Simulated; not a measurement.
**Sensitivity of the gradients in Li2SnH10O8 to the input**

Cell: a refined structure from the COD, taken as it stands.

Space group P2_1/c (No. 14); a = 6.1028, b = 10.4708, c = 6.0003 Å, β = 118.25°.

| site | Wyckoff | site symmetry | x | y | z |
| --- | --- | --- | --- | --- | --- |
| Li | 4e | 1 | 0.8284 | 0.5657 | 0.1561 |
| Sn | 2b | -1 | 0.5000 | 0.5000 | 0.5000 |
| H7 | 4e | 1 | 0.4344 | 0.6208 | 0.1278 |
| H11 | 4e | 1 | 0.3438 | 0.2947 | 0.2061 |
| H15 | 4e | 1 | 0.1965 | 0.6930 | 0.3659 |
| H19 | 4e | 1 | 0.8643 | 0.3771 | 0.3458 |
| H23 | 4e | 1 | 0.0175 | 0.3651 | 0.2071 |
| O27 | 4e | 1 | 0.5924 | 0.6135 | 0.2773 |
| O31 | 4e | 1 | 0.2930 | 0.3823 | 0.1944 |
| O35 | 4e | 1 | 0.1780 | 0.6041 | 0.3926 |
| O39 | 4e | 1 | 0.8497 | 0.3723 | 0.1795 |

One atom of each set is listed.

Reference run. Method: Kohn–Sham DFT, PBE, plane waves and PAW, scalar-relativistic, 420 eV cutoff, Γ-centred 4×2×4 k-points, Fermi–Dirac smearing 0.02 eV.

(1) The input is changed as follows: `basis.xc_grid`: not typed → 2; `hamiltonian.xc`: pbe → r2scan. What happens to V_zz (10²¹ V/m²) and η?

Results:

(1) 

| site | V_zz reference | η reference | V_zz changed | η changed |
| --- | --- | --- | --- | --- |
| Li | 0.16 | 0.18 | 0.16 | 0.16 |
| Sn | 4.29 | 0.90 | 3.95 | 0.98 |
| H7 | 4.28 | 0.07 | 4.19 | 0.07 |
| H11 | 4.28 | 0.05 | 4.19 | 0.05 |
| H15 | 4.29 | 0.05 | 4.20 | 0.05 |
| H19 | 3.95 | 0.07 | 3.85 | 0.08 |
| H23 | 3.96 | 0.08 | 3.86 | 0.08 |
| O27 | -9.69 | 0.90 | -9.81 | 0.97 |
| O31 | 10.60 | 0.62 | 10.93 | 0.60 |
| O35 | 10.34 | 0.76 | 10.71 | 0.73 |
| O39 | -10.61 | 0.82 | -11.05 | 0.81 |

The largest change of V_zz is on O39, from -10.61 to -11.05. In per cent, |V_zz| changes by -8 on Sn, -3 to -2 on H, +1 to +4 on O (all sites that start above 0.5). The cutoff that the program takes moves with it, from 420 to 500 eV. Its pressure is 4 GPa, against 8 GPa in the reference run. SCF iterations: 7 and 8.

On the reference run: The calculated pressure of 8 GPa (PBE) comes largely from the unrelaxed atoms: it is 1.2 GPa once they are relaxed in the same cell. The largest force is 2.0 eV/Å, so the atoms aren't at the calculated equilibrium and relaxing them would move these values. Without spin–orbit coupling (the program notes it for Sn) the gradients can shift by some per cent, and by up to a factor of two, as the program warns. With these PAW files V_zz is typically within 2 to 3 % of all-electron values, but misses above 10 % occur on Li. The lattice is static: at room temperature water may turn and average the couplings of its hydrogen.

Time and hardware: 3 timed runs behind this (inputs of 42 atoms) took 40 s to 2.9 min of wall time each, on one thread of Intel Xeon 6975P-C (Granite Rapids). Launch command: `dft run input.yaml --threads 1 --pin off --max-ram 3072MiB --backend cpu --events-out ev --progress --plain --runs-dir out`. The hosts were shared, so the times are rough. The program was a development build.
